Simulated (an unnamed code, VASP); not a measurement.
# InGa3N4: VASP beside the unnamed code

INCAR

```
ALGO = Normal
EDIFF = 1E-7
ENCUT = 520
GGA = PE
ISIF = 2
ISMEAR = 0
LASPH = T
LCHARG = F
LREAL = F
LWAVE = F
NBANDS = 46
NELM = 80
PREC = Accurate
SIGMA = 0.1
```

The input KPOINTS:

```
k-points
0
Gamma
  6 6 2
```

The input POSCAR:

```
InGa3N4
1.0
    3.3056061984      0.0000000000      0.0000000000
   -1.6528030992      2.8627389427      0.0000000000
    0.0000000000      0.0000000000     10.8251640000
In Ga N
1 3 4
Direct
    0.0000000000      0.0000000000      0.9985340000
    0.6666666700      0.3333333300      0.2594910000
    0.6666666700      0.3333333300      0.7380090000
    0.0000000000      0.0000000000      0.4982240000
    0.6666666700      0.3333333300      0.0799630000
    0.6666666700      0.3333333300      0.5559650000
    0.0000000000      0.0000000000      0.3164360000
    0.0000000000      0.0000000000      0.7951790000
```

Input for the unnamed code:

```yaml
crystal:
  lattice:
    - [3.3056061984, 0.0, 0.0]
    - [-1.6528030992, 2.8627389427, 0.0]
    - [0.0, 0.0, 10.825164]
  atoms:
    - { symbol: In, position: [0.0, 0.0, 0.998534] }
    - { symbol: Ga, position: [0.66666667, 0.33333333, 0.259491] }
    - { symbol: Ga, position: [0.66666667, 0.33333333, 0.738009] }
    - { symbol: Ga, position: [0.0, 0.0, 0.498224] }
    - { symbol: "N", position: [0.66666667, 0.33333333, 0.079963] }
    - { symbol: "N", position: [0.66666667, 0.33333333, 0.555965] }
    - { symbol: "N", position: [0.0, 0.0, 0.316436] }
    - { symbol: "N", position: [0.0, 0.0, 0.795179] }
basis:
  ecutwfc: 420
kpoints:
  mp_grid: { grid: [6, 6, 2] }
hamiltonian:
  xc: pbe
scf:
  occupations: { method: gaussian, width: 0.1 }
output:
  forces: true
  stress: true
  eigenvalues: true
```

The cell comes from a database or a generator and needn't be the stable form of this composition.

Alike in both runs: task single point; functional PBE; k mesh 6 × 6 × 2; occupations gaussian, width 0.1 eV; no spin polarisation.

|  | VASP | unnamed code |
| --- | --- | --- |
| version | VASP 6.6.1 | unnamed code |
| potentials or method | VASP PAW PBE potentials, release 64 (In_d, Ga_d, N) | scalar-relativistic, plane waves, PAW |
| plane-wave cutoff (eV) | 520 | 420 |
| valence electrons in the cell | 72 | 72 |

The unnamed code gave:

```
gap on the k mesh at the Fermi level (eV)       : 0.59
least direct gap on the mesh (eV)               : 0.59
pressure (GPa)                                  : -0.2
largest component of the traceless stress (GPa) : 0.16
rms of the force components (eV/Å)              : 0.022
```

Question: What did VASP give for the same quantities?

Answer: gap on the k mesh at the Fermi level (eV): 0.57; least direct gap on the mesh (eV): 0.57; pressure (GPa): 0.0; largest component of the traceless stress (GPa): 0.11; rms of the force components (eV/Å): 0.022.

Atom by atom the forces differ by 0.006 eV/Å (rms over components).

Caveats: spin-orbit coupling is left out, which moves the levels of the heavy elements.

How long it took:

- unnamed code: 2.9 s of wall time on 2 threads of an Arm Neoverse V1, started by `dft run input.yaml --threads 2 --pin off --max-ram 5120MiB --backend cpu --events-out ev --progress --plain --runs-dir out`.

Each run was timed once on a host shared with other jobs, which can slow it. A run may also have computed things that aren't shown. The unnamed code was a development build. These times show the scale of the cost.
